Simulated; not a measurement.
Runs of the program on BN. It takes space group F-43m (No. 216, cubic). Conventional cell: a = 3.626 Å, b = 3.626 Å, c = 3.626 Å, α = 90.00°, β = 90.00°, γ = 90.00°. N (site symmetry -43m) has 4 B at 1.57 Å as nearest neighbours. B (site symmetry -43m) is surrounded by 4 N at 1.57 Å. The cell is a database's computed one.

| task | level | potentials or basis | cell | k mesh | cutoff (eV) | smearing | basis error allowed | gap on the mesh (eV) | pressure (GPa) | relaxed volume (Å³/atom) |
| --- | --- | --- | --- | --- | --- | --- | --- | --- | --- | --- |
| Born charges and dielectric tensor | LDA | all-electron PAW datasets made for the crystal | as given | 13 × 13 × 13 | 580 | fixed | - | (c) | - | - |
| single point | HSE06 | all-electron PAW datasets made for the crystal | as given | 10 × 10 × 10 | 580 | fermi-dirac 0.05 eV | - | (b) | - | - |
| band structure | r2SCAN | all-electron LAPW, scalar-relativistic | as given | 13 × 13 × 13 | 446 | fermi-dirac 0.05 eV | 0.001 eV/atom | (a) | -5.1 | - |
| relaxation of cell and atoms | PBEsol | all-electron LAPW, scalar-relativistic | relaxed | 13 × 13 × 13 | - | fermi-dirac 0.05 eV | 0.001 eV/atom | 4.37 | 0.0 | 5.86 |
| relaxation of cell and atoms | PBE+D4 | all-electron LAPW, scalar-relativistic | relaxed | 13 × 13 × 13 | - | fermi-dirac 0.05 eV | 0.001 eV/atom | 4.55 | 0.0 | 5.87 |

Alike in all rows: no spin polarisation.

Problem. Fill in the values left out.

Solution. (a) 5.05; (b) 5.77; (c) 4.42.

Caveats: an odd mesh through Γ misses points on the zone boundary, where band edges often lie (some runs); the program warned that the printed levels may be off, so bands, gaps and densities of states are rough (some runs).

Not every run made on this cell is shown here.

Run times: 4 of the runs behind this (inputs of 2 atoms) took 9.9 to 53 s of wall time each, on one thread of various Arm Neoverse and Intel Xeon processors. Among them: r2SCAN band structure, 9.9 s; PBEsol cell relaxation, 22 s; PBE+D4 cell relaxation, 30 s. Launch command: `dft run input.yaml --threads 1 --pin off --max-ram 3072MiB --backend cpu --events-out ev --progress --plain --runs-dir out`. The times give a sense of scale, and aren't a controlled comparison. The hosts were shared with other jobs. The program was a development build.
